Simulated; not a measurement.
Runs of the program on SnTe. It takes space group F-43m (No. 216, cubic). Conventional cell: a = 7.222 Å, b = 7.222 Å, c = 7.222 Å, α = 90.00°, β = 90.00°, γ = 90.00°. Around Te (site symmetry -43m) lie 4 Sn at 3.13 Å. Around Sn (site symmetry -43m) lie 4 Te at 3.13 Å. Measurements of this composition are mostly on another form, of space group No. 225.

| task | level | potentials or basis | k mesh | cutoff (eV) | basis error allowed | gap on the mesh (eV) | pressure (GPa) | V0 of scaled cells (Å³/atom) | B0 (GPa) |
| --- | --- | --- | --- | --- | --- | --- | --- | --- | --- |
| band structure | PBEsol | all-electron LAPW, scalar-relativistic | 7 × 7 × 7 | 189 | 0.001 eV/atom | 0.29 | -1.4 | - | - |
| single point | HSE06 | all-electron PAW datasets made for the crystal | 6 × 6 × 6 | 270 | - | (a) | - | - | - |
| band structure | PBEsol | all-electron LAPW, inner shells corrected to Dirac's equation | 7 × 7 × 7 | 189 | 0.001 eV/atom | 0.29 | -1.4 | - | - |
| band structure | PBEsol | all-electron LAPW, non-relativistic | 7 × 7 × 7 | 188 | 0.001 eV/atom | - | -0.7 | - | - |
| band structure | PBEsol | all-electron PAW datasets made for the crystal | 7 × 7 × 7 | 240 | - | 0.29 | -1.4 | - | - |
| equation of state | PBEsol | all-electron LAPW, scalar-relativistic | 7 × 7 × 7 | - | 0.001 eV/atom | - | - | (b) | 26 |
| single point | HSE06 | all-electron PAW datasets made for the crystal | 4 × 4 × 4 | 270 | - | 0.38 | - | - | - |
| equation of state | r2SCAN | all-electron LAPW, scalar-relativistic | 7 × 7 × 7 | - | 0.001 eV/atom | - | - | 46.03 | 26 |

Alike in all rows: no spin polarisation; cell as given; smearing fermi-dirac 0.05 eV.

Fill in the values left out.

(a) 0.59; (b) 44.44.

Caveats: spin-orbit coupling is left out, which moves the levels of the heavy elements (some runs); the mesh misses the band edges, which the band path finds closer together (some runs); relativity is left out, which matters for the heavier elements (some runs).

A k mesh can miss the band edges, and the runs leave out spin-orbit coupling on Sn, Te.

Not every run made on this cell is shown here.

Wall-clock times with 2 atoms in the input: PBEsol band structure (4 runs), 15 to 16 s each; PBEsol equation of state, 72 s; r2SCAN equation of state, 1.7 min; HSE06 single point (2 runs), 72 s to 10 min each. They ran on one thread of various AMD EPYC and Intel Xeon processors. Launch command of the longest: `dft run input.yaml --threads 1 --pin off --max-ram 3072MiB --backend cpu --events-out ev --progress --plain --runs-dir out`. The times give a sense of scale, and aren't a controlled comparison. The hosts were shared with other jobs. The program was a development build.
